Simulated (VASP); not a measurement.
# SiO2 (P3_121) in VASP: Born charges and dielectric tensor with LDA

Aim: the Born charges and dielectric tensor of SiO2 with LDA.

Everything below comes from runs of VASP 6.6.1. Logs are shortened: lines on timing, memory, paths and dates and some standing lists are left out, and cuts for length are marked.

## 1. The crystal as given

The structure is trigonal, space group P3_121 (No. 152). Conventional cell: a = 4.861 Å, b = 4.861 Å, c = 5.363 Å, α = 90.00°, β = 90.00°, γ = 120.00°. Si (site symmetry 2) is surrounded by 4 O at 1.61 Å. O (site symmetry 1) has 2 Si at 1.61 Å as nearest neighbours.

## 2. Born charges and dielectric tensor, LDA

INCAR

```
SYSTEM = SiO2
PREC     = Accurate       ! precision mode
ENCUT    = 600            ! plane-wave cutoff, eV
EDIFF    = 1E-8           ! SCF threshold, eV
ISMEAR   = 0              ! smearing method
SIGMA    = 0.02           ! smearing width, eV
LREAL    = .False.        ! projectors in reciprocal space
LASPH    = .True.         ! aspherical terms in the spheres
NELM     = 80             ! most SCF steps
ALGO     = Fast           ! electronic algorithm
ISIF     = 2              ! what is computed and relaxed
LWAVE    = .False.        ! write WAVECAR
LCHARG   = .False.        ! write CHGCAR
LEPSILON = .True.         ! dielectric tensor by DFPT
IBRION   = 8              ! ionic algorithm
NSW      = 1              ! ionic steps
```

KPOINTS

```
Automatic mesh
0
Gamma
  3 3 2
  0 0 0
```

POSCAR

```
SiO2
1.0
    4.8609400000      0.0000000000      0.0000000000
   -2.4304700000      4.2097000000      0.0000000000
    0.0000000000      0.0000000000      5.3631000000
Si O
3 6
Direct
    0.5363600000      0.0000000000      0.3333300000
    1.0000000000      0.5363600000      0.6666700000
    0.4636400000      0.4636400000      0.0000000000
    0.4110000000      0.1332600000      0.1111200000
    0.8667400000      0.2777400000      0.4444500000
    0.7222600000      0.5890000000      0.7777900000
    0.1332600000      0.4110000000      0.8888800000
    0.2777400000      0.8667400000      0.5555500000
    0.5890000000      0.7222600000      0.2222100000
```

Potentials or basis: VASP PAW LDA potentials, release 64 (Si, O).

Run with:

```sh
$ cat potpaw_LDA.64/Si/POTCAR potpaw_LDA.64/O/POTCAR > POTCAR
$ mpirun -np 1 vasp_std > vasp.out
```

OUTCAR:

```text
SYSTEM = SiO2
   PREC = Accurate
   ENCUT = 600
   EDIFF = 1E-8
   ISMEAR = 0
   LREAL = .False.
   LASPH = .True.
   NELM = 80
   ISIF = 2
   LEPSILON = .True.
   IBRION = 8
   NSW = 1

 ion  position               nearest neighbor table
   1  0.536  0.000  0.333-   9 1.61   5 1.61   4 1.61   8 1.61   3 3.03   3 3.03   2 3.03   2 3.03

   2  0.000  0.536  0.667-   6 1.61   8 1.61   7 1.61   5 1.61   3 3.03   3 3.03   1 3.03   1 3.03

   3  0.464  0.464  0.000-   7 1.61   4 1.61   6 1.61   9 1.61   2 3.03   2 3.03   1 3.03   1 3.03

   4  0.411  0.133  0.111-   3 1.61   1 1.61
   5  0.867  0.278  0.444-   1 1.61   2 1.61
   6  0.722  0.589  0.778-   2 1.61   3 1.61
   7  0.133  0.411  0.889-   3 1.61   2 1.61
   8  0.278  0.867  0.556-   2 1.61   1 1.61
   9  0.589  0.722  0.222-   1 1.61   3 1.61

  LATTYP: Found a hexagonal cell.
 ALAT       =     4.8609400000
 C/A-ratio  =     1.1033051221

  Lattice vectors:

 A1 = (   4.8609400000,   0.0000000000,   0.0000000000)
 A2 = (  -2.4304700000,   4.2097000000,   0.0000000000)
 A3 = (   0.0000000000,   0.0000000000,   5.3631000000)

Analysis of symmetry for initial positions (statically):
=====================================================================
 Subroutine PRICEL returns:
 Original cell was already a primitive cell.

 Routine SETGRP: Setting up the symmetry group for a
[... 596 lines left out ...]
  1Y     0.006077  -46.827178   -1.863984    2.496560    6.879174    1.710719   -2.483331    6.873693    1.736635   -4.232406    4.404372   -5.550893    9.600731   13.578281    5.997013    1.028584   -1.468255   -1.239201   -1.020201   -1.433946   -1.248375    4.208136    4.421802   -5.528742   -9.604150   13.572058    5.986828
  1Z     0.003523   -1.895273  -48.568626   -1.048254   -1.562939    6.372433    1.073336   -1.578335    6.469108    9.803880   -5.812717   14.475951    5.627361    7.507305    6.459803    1.291764    0.855404   -3.065282   -1.295824    0.832355   -3.071942   -9.815544   -5.825099   14.510593   -5.640242    7.479297    6.417962
  2X     2.181672    2.496831   -1.071879  -45.953269   -1.510982    1.613333    9.221788    1.579371   -1.914088   -0.427772   -1.213052    1.467864    2.340278    0.065028   -0.128063   20.707710   -3.460341   -7.618215    9.045779   -4.503089    9.731056    4.692244    6.502118   -2.768465   -1.808430    0.044116    0.688458
  2Y     5.639742    6.878704   -1.564887   -1.519638  -44.199554    0.933591   -1.583706   -0.163118   -0.157970   -0.722542   -1.099918   -0.045666   -0.602837   11.597881   11.279295   -2.755196    2.930663    1.221488   -3.806761    4.873209   -5.752908    5.790317   18.945239   -7.198902   -0.439378    0.236893    1.285959
  2Z     0.829417    1.689285    6.372433    1.643115    0.944586  -48.568626    1.903545   -0.140369    6.469108   -1.368752    0.706040   -3.071942    0.136908   11.413065   14.510593   -9.297378    1.144947    6.417962    9.935898   -5.584056   14.475951   -3.687832   -8.627093    6.459803   -0.094919   -1.546403   -3.065282
  3X     2.176315   -2.482269    1.095420    9.218093   -1.573889    1.910567  -45.960670    1.522001   -1.633757    4.687445   -6.493955    2.759729   -1.788134   -0.054105   -0.710268    9.048919    4.480729   -9.701950   20.718147    3.457666    7.612435   -0.434329    1.218308   -1.469601    2.334215   -0.074487    0.137425
  3Y    -5.639463    6.876279   -1.573692    1.583306   -0.165508   -0.161816    1.522001  -44.203268    0.943251   -5.797670   18.965168   -7.196757    0.436688    0.237824    1.286876    3.802252    4.878164   -5.760112    2.761381    2.934447    1.208381    0.727515   -1.115982   -0.028328    0.603991   11.592876   11.282196
  3Z    -0.833713    1.718277    6.462007   -1.904927   -0.137122    6.462007   -1.658331    0.957439  -48.661971    3.679958   -8.629546    6.465217    0.078386   -1.560473   -3.099807   -9.947576   -5.607237   14.503568    9.313381    1.127834    6.465217    1.390602    0.712352   -3.099807   -0.117781   11.418477   14.503568
  4X     9.513309   -4.253024    9.805770   -0.414845   -0.718901   -1.368764    4.663197   -5.781500    3.691865  -18.159286   14.746281  -16.386041    1.378725    0.799964    2.155926   -0.261027    0.154456   -0.072518    2.277180   -1.345010    1.798111   -0.423767   -0.078874    0.349820    1.426514   -3.523392    0.025831
  4Y    -3.549997    4.430939   -5.836009   -1.238766   -1.109658    0.709922   -6.481528   18.938112   -8.631745   14.742424  -31.096174   17.423792    0.311196   -0.181386    0.283978    0.634703    1.461387   -1.722430   -1.016029    0.920133   -0.710823    0.069528    1.159688   -2.028917   -3.471531    5.476958    0.512232
  4Z     9.830728   -5.535815   14.477178    1.448406   -0.046924   -3.053935    2.773485   -7.212761    6.445543  -16.386770   17.417347  -25.584248    1.523959    0.819541    2.007580   -0.826290   -2.003776    1.999542    1.524672   -1.195979    1.273234   -0.345077   -2.030082    3.362521    0.456886   -0.211550   -0.927416
  5X    10.060771    9.591089    5.608650    2.322776   -0.602562    0.165877   -1.782792    0.447020    0.077931    1.376004    0.305241    1.525134  -15.086491  -12.978911   -6.900011    0.692604   -0.707990   -1.323543    0.759051    0.613573    1.581628    1.433607    3.488164   -0.452356    0.224470   -0.155624   -0.283310
  5Y     8.894696   13.540015    7.514109    0.100690   11.612921   11.416544   -0.074400    0.256251   -1.553408    0.793674   -0.191875    0.812198  -12.969314  -34.160494  -22.907038   -1.193515    0.507747    1.715354    0.756403   -0.025319    1.317169    3.536275    5.484699   -0.230116    0.155492    2.976057    1.915188
  5Z     4.858657    6.014760    6.459095   -0.125206   11.278163   14.486150   -0.689920    1.278833   -3.084249    2.153392    0.283783    2.008869   -6.897135  -22.904148  -25.596776   -1.477524    0.910800    2.012348    1.931680    0.708051    3.369837   -0.033322    0.507439   -0.945856    0.279379    1.922319    1.290581
  6X    -0.088667    1.045652    1.290111   20.676945   -2.769830   -9.303566    9.081105    3.798002   -9.966387   -0.262733    0.628415   -0.819970    0.685222   -1.191539   -1.462966  -40.626799   -1.772561   23.278517    7.491598   -0.028055    0.427066    2.288015    1.030274   -1.516264    0.755314   -0.740358   -1.926541
  6Y     0.528936   -1.433520    0.849477   -3.466257    2.922344    1.112445    4.500342    4.864956   -5.588283    0.153829    1.466542   -2.001960   -0.708458    0.508273    0.919458   -1.770636   -8.619595    5.477292    0.020670   -0.590113   -0.277519    1.345464    0.911777   -1.203954   -0.603891   -0.030664    0.713045
  6Z    -0.761694   -1.236167   -3.070947   -7.629343    1.205282    6.430106   -9.701242   -5.749590   14.503713   -0.057944   -1.727783    1.997815   -1.314150    1.726790    2.011600   23.280342    5.473260  -25.579824   -0.418631   -0.284721   -0.938209   -1.811784   -0.719839    1.297258   -1.585554    1.312768    3.348488
  7X    -0.088259   -1.050212   -1.299192    9.080333   -3.799976    9.957014   20.679411    2.765442    9.321238    2.281753   -1.013389    1.514646    0.767870    0.757521    1.932003    7.493231    0.031092   -0.430690  -40.630901    1.768424  -23.282458   -0.272504   -0.642142    0.832031    0.689067    1.183241    1.455408
  7Y    -0.530347   -1.436244    0.830424   -4.503003    4.863916   -5.574047    3.465471    2.921879    1.118621   -1.342369    0.915560   -1.201799    0.609118   -0.031951    0.711505   -0.020770   -0.589766   -0.278486    1.772281   -8.624533    5.478840   -0.153374    1.469846   -2.009077    0.702993    0.511292    0.924018
  7Z     0.764841   -1.230895   -3.053935    9.709518   -5.745757   14.477178    7.633173    1.204471    6.445543    1.798084   -0.722416    1.273234    1.585563    1.313887    3.362521    0.411651   -0.289900   -0.927416  -23.277241    5.482694  -25.584248    0.052237   -1.729558    2.007580    1.322175    1.717476    1.999542
  8X     9.507691    4.248905   -9.804073    4.665617    5.779800   -3.703080   -0.414859    0.715377    1.384256   -0.422443    0.074267   -0.349887    1.430252    3.534338   -0.026892    2.288215    1.346996   -1.800256   -0.275749   -0.159967    0.059183  -18.156059  -14.741531   16.388059    1.377336   -0.798185   -2.147311
  8Y     3.545653    4.427997   -5.851926    6.476194   18.935175   -8.614291    1.236796   -1.111683    0.709214   -0.068564    1.156176   -2.028315    3.486226    5.488055    0.506810    1.035881    0.912309   -0.712241   -0.648399    1.459880   -1.726904  -14.751128  -31.090923   17.429107   -0.312659   -0.176986    0.288546
  8Z    -9.829773   -5.530650   14.486150   -2.779603   -7.215103    6.459095   -1.452461   -0.041928   -3.084249    0.352650   -2.026911    3.369837   -0.456116   -0.224861   -0.945856   -1.525087   -1.203109    1.290581    0.830933   -2.006784    2.008869   16.386995   17.425171  -25.596776   -1.527538    0.824174    2.012348
  9X    10.061295   -9.595209   -5.615188   -1.779122   -0.447049   -0.090613    2.325702    0.600106   -0.143601    1.433513   -3.476969    0.453872    0.227111    0.155600    0.284522    0.747907   -0.608167   -1.580785    0.695501    0.707066    1.323762    1.375232   -0.310081   -1.527756  -15.087140   12.974702    6.895787
  9Y    -8.898782   13.538007    7.500906    0.069667    0.256937   -1.542008   -0.102234   11.620367   11.425291   -3.525694    5.467979   -0.231090   -0.159590    2.972683    1.915101   -0.744634   -0.023257    1.311912    1.181651    0.508308    1.711095   -0.793161   -0.181738    0.807238   12.972777  -34.159284  -22.898445
  9Z    -4.858476    6.004568    6.430106    0.689704    1.277731   -3.070947    0.128667   11.276322   14.503713    0.037260    0.504905   -0.938209   -0.282493    1.928971    1.297258   -1.929667    0.716747    3.348488    1.467331    0.914072    1.997815   -2.152518    0.274693    2.011600    6.900191  -22.898009  -25.579824

 Eigenvectors and eigenvalues of the dynamical matrix
   1 f  =   34.446405 THz   216.433146 2PiTHz 1149.008394 cm-1   142.458821 meV
   2 f  =   34.417227 THz   216.249814 2PiTHz 1148.035113 cm-1   142.338149 meV
   3 f  =   32.557546 THz   204.565092 2PiTHz 1086.002821 cm-1   134.647129 meV
   4 f  =   32.422280 THz   203.715194 2PiTHz 1081.490851 cm-1   134.087716 meV
   5 f  =   32.094881 THz   201.658086 2PiTHz 1070.570000 cm-1   132.733703 meV
   6 f  =   32.092201 THz   201.641245 2PiTHz 1070.480597 cm-1   132.722619 meV
[... 16 lines left out ...]
  23 f  =    3.943337 THz    24.776718 2PiTHz  131.535570 cm-1    16.308325 meV
  24 f  =    3.911145 THz    24.574452 2PiTHz  130.461769 cm-1    16.175191 meV
  25 f/i=    0.006734 THz     0.042311 2PiTHz    0.224622 cm-1     0.027850 meV
  26 f/i=    0.007748 THz     0.048682 2PiTHz    0.258445 cm-1     0.032043 meV
  27 f/i=    0.028509 THz     0.179125 2PiTHz    0.950946 cm-1     0.117902 meV

 MACROSCOPIC STATIC DIELECTRIC TENSOR IONIC CONTRIBUTION
 ------------------------------------------------------
           2.136717     0.000589     0.000074
           0.000589     2.137400    -0.000042
           0.000074    -0.000042     2.302751
 ------------------------------------------------------

 ELASTIC MODULI CONTR FROM IONIC RELAXATION (kBar)
 Direction    XX          YY          ZZ          XY          YZ          ZX
 --------------------------------------------------------------------------------
 XX       -2828.7699   -841.4942  -1376.0148      2.2523    378.2490     -1.8042
 YY        -841.4942  -2831.0552  -1376.5471     -4.2256   -380.2175      0.1791
 ZZ       -1376.0148  -1376.5471  -2174.4568     -0.4596     -1.1363     -0.1546
 XY           2.2523     -4.2256     -0.4596   -996.0257     -3.0985    383.6982
 YZ         378.2490   -380.2175     -1.1363     -3.0985  -1281.3526      3.0265
 ZX          -1.8042      0.1791     -0.1546    383.6982      3.0265  -1289.8986
 --------------------------------------------------------------------------------

 PIEZOELECTRIC TENSOR IONIC CONTR  for field in x, y, z        (C/m^2)
          XX          YY          ZZ          XY          YZ          ZX
  --------------------------------------------------------------------------------
  x    -0.33647     0.33857    -0.00112     0.00122    -0.14468     0.00071
  y     0.00124     0.00239    -0.00194     0.33781    -0.00119     0.14782
  z    -0.00052     0.00052     0.00000     0.00380    -0.00149     0.00040
```

Run time: 15 min. Hardware: 1 thread of Intel Xeon 6975P-C (Granite Rapids), shared host; peak memory 0.37 GiB.

Results:

| Quantity | Value |
| --- | --- |
| Band gap on the k mesh | 5.83 eV, indirect (least direct gap 6.12 eV) |
| Electronic dielectric tensor (diagonal) | 2.52, 2.52, 2.56 |
| Born charges (mean of the diagonal) | Si +3.34; O -1.67 e |
| Highest phonon frequency at Γ, LO-TO splitting left out | 1149 cm⁻¹ |

Levels at points of the mesh, in eV from the valence-band top:
| k point | band 21 | band 22 | band 23 | band 24 | band 25 | band 26 | band 27 | band 28 |
| --- | --- | --- | --- | --- | --- | --- | --- | --- |
| (0.00, 0.00, 0.00) | -1.05 | -0.87 | -0.29 | -0.29 | 5.83 | 9.03 | 9.03 | 9.72 |
| (0.00, 0.00, 0.50) | -1.29 | -0.30 | -0.30 | -0.07 | 7.81 | 7.82 | 8.79 | 9.44 |

Phonon frequencies in cm⁻¹ (negative: imaginary):
| q point | frequencies |
| --- | --- |
| (0.000, 0.000, 0.000) | -1 0 0 130 132 229 257 257 337 342 375 376 437 437 458 485 695 696 773 794 794 1070 1071 1081 1086 1148 1149 |

Electronic dielectric tensor:
```
2.52 0.00 0.00
0.00 2.52 0.00
0.00 0.00 2.56
```

Born effective charge tensors (e):
atom 1, Si
```
 2.99  0.00  0.00
 0.00  3.62 -0.32
 0.00  0.28  3.42
```
atom 2, Si
```
 3.46  0.27  0.28
 0.27  3.14  0.16
-0.24 -0.14  3.42
```
atom 3, Si
```
 3.46 -0.27 -0.28
-0.27  3.14  0.16
 0.24 -0.14  3.42
```
atom 4, O
```
-1.42  0.49 -0.43
 0.55 -1.88  0.60
-0.50  0.56 -1.71
```
atom 5, O
```
-1.31 -0.49 -0.30
-0.43 -1.99 -0.67
-0.23 -0.71 -1.71
```
atom 6, O
```
-2.22 -0.09  0.73
-0.03 -1.08  0.07
 0.73  0.15 -1.71
```
atom 7, O
```
-2.22  0.09 -0.73
 0.03 -1.08  0.07
-0.73  0.15 -1.71
```
atom 8, O
```
-1.42 -0.49  0.43
-0.55 -1.88  0.60
 0.50  0.56 -1.71
```
atom 9, O
```
-1.31  0.49  0.30
 0.43 -1.99 -0.67
 0.23 -0.71 -1.71
```

Caveat: the k mesh is coarse (spacing up to 0.59 Å⁻¹), so the values aren't converged; an odd mesh through Γ misses points on the zone boundary, where band edges often lie; the cell was measured hot, at 923 K. Expect the measured gap to be larger: semilocal functionals such as LDA lack the derivative discontinuity.
